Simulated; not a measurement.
## Self-consistent states of MnSe (Fm-3m)

All numbers are calculated (PBE+U, U_eff = 4.0 eV (Dudarev form) on Mn d, fully localised double counting, 420 eV, PAW set soft_2, 6×6×6 mesh, Gaussian smearing of 0.05 eV) with a plane-wave PAW code.

```
CELL_PARAMETERS angstrom
0.00000 2.72400 2.72400
2.72400 0.00000 2.72400
2.72400 2.72400 0.00000
ATOMIC_POSITIONS crystal
Mn 0.00000 0.00000 0.00000
Se 0.50000 0.50000 0.50000
```

The structure is that of a cell as deposited in COD, unrelaxed.

Cell and atoms stay fixed, and the cell was started in 6 ways, with spin–orbit coupling. The starts were built for 5 d electrons on Mn, a formal count that the converged states needn't keep. Starting moments of the plain starts: Mn1 (0.00, 0.00, 5.00) μB (atoms counted from 1).

Energies count from the lowest free state found; constrained states (a lock kept on the moments, or spin off) can lie above or below free ones. A natural orbital (eigenvector of a shell's occupation matrix) is counted as filled above 0.75 (0.9 in a metal) and as partly filled from 0.35 up to that; ↑ and ↓ are the spin channels.

| state | reached from | ΔE (meV/atom) | gap (eV) | P (GPa) | cell spin moment (μB) | site spin moments (μB; Gaussian-weighted where vectors) | shell filling | orbital moments of the shells (μB) | Hubbard energy (eV/cell) | flags |
| --- | --- | --- | --- | --- | --- | --- | --- | --- | --- | --- |
| 1 | typed shells with each spin channel wholly full or empty (5+0 electrons), held for 5 iterations; random orbitals: random mixtures, one electron more (draw 7); natural orbitals of the symmetric run, filled by rank; 2 more | 0.0 | 0.13 | 4.7 | 5.00 | Mn1 (0.00, 0.00, 4.28) | Mn 5 filled of 10 spin orbitals, 5.25 e | Mn1 (0.00, 0.00, 0.01) | 0.54 | – |
| 2 | random orbitals: single harmonics, lower spin (3+2 electrons) (draw 4) | 1281.5 | metal | 1.7 | 1.02 | Mn1 (0.00, 0.00, 0.90) | Mn 5 filled of 10 spin orbitals, 5.38 e | Mn1 (0.00, 0.00, -0.08) | 0.81 | mesh too coarse for this metal |

The lowest free state (state 1) has a gap of 0.13 eV (close to the smearing width). Its natural occupations are Mn1 spinors: 0.02 0.02 0.02 0.10 0.10 0.99 0.99 1.00 1.00 1.00. The Hubbard potential on a natural orbital is U(½ − λ), so on Mn1 an orbital at λ = 0.99 is pushed 3.6 eV below one at λ = 0.10 of the same shell (U × 0.89). The gap is 0.13 eV; it is smaller, since bands have width and a band edge can belong to other orbitals than these. The crystal field splits d orbitals too, which this count leaves out.

State 2 lies 1281.5 meV/atom higher, or 2.56 eV per cell. It has no gap on the mesh (a metal); natural occupations Mn1 spinors: 0.03 0.03 0.04 0.15 0.17 0.98 0.99 1.00 1.00 1.00. With J = 0 the Hubbard energy is (U/2) Σ λ(1 − λ), a penalty on fractional natural occupations. The sums Σ λ(1 − λ) over the cell's shells are 0.27 for state 1 and 0.41 for state 2, which at U/2 = 2.00 eV give 0.54 and 0.81 eV per cell. Of the difference of 2.56 eV per cell, the Hubbard term gives 0.28 eV and all other terms 2.29 eV, so the Hubbard term itself makes little of it, though U shapes both states. The other terms are taken on each state's own density, so they aren't the result of a run without U.

With one Mn ion in the cell, Mn moments can't oppose each other.

In the lowest free state the fixed cell carries a pressure of 4.7 GPa (the cell is smaller than this level of theory would relax to); relaxing would change energies and could change the order of close states.

The lowest state found needn't be the ground state of this level of theory. For metallic states the mesh is coarse, so energy differences carry some meV/atom. U is one value of a scan, not fitted to this compound, so the states needn't resemble the real material's. Where a metal has almost no states within the smearing of the Fermi level on this mesh, its moment and stress follow whole counts of k-points and would move on a finer mesh. Gaps are Kohn–Sham gaps over the k-mesh alone and may be smaller between its points.

Cost: 11 timed runs behind this (inputs of 2 atoms) took 18 s to 2.3 min of wall time each (median 33 s), on 2 threads of Arm Neoverse V1. Launch command: `dft run input.yaml --threads 2 --pin off --max-ram 3072MiB --backend cpu --events-out ev --progress --plain --runs-dir out`. The hosts were shared, so the times are rough. The program was a development build.
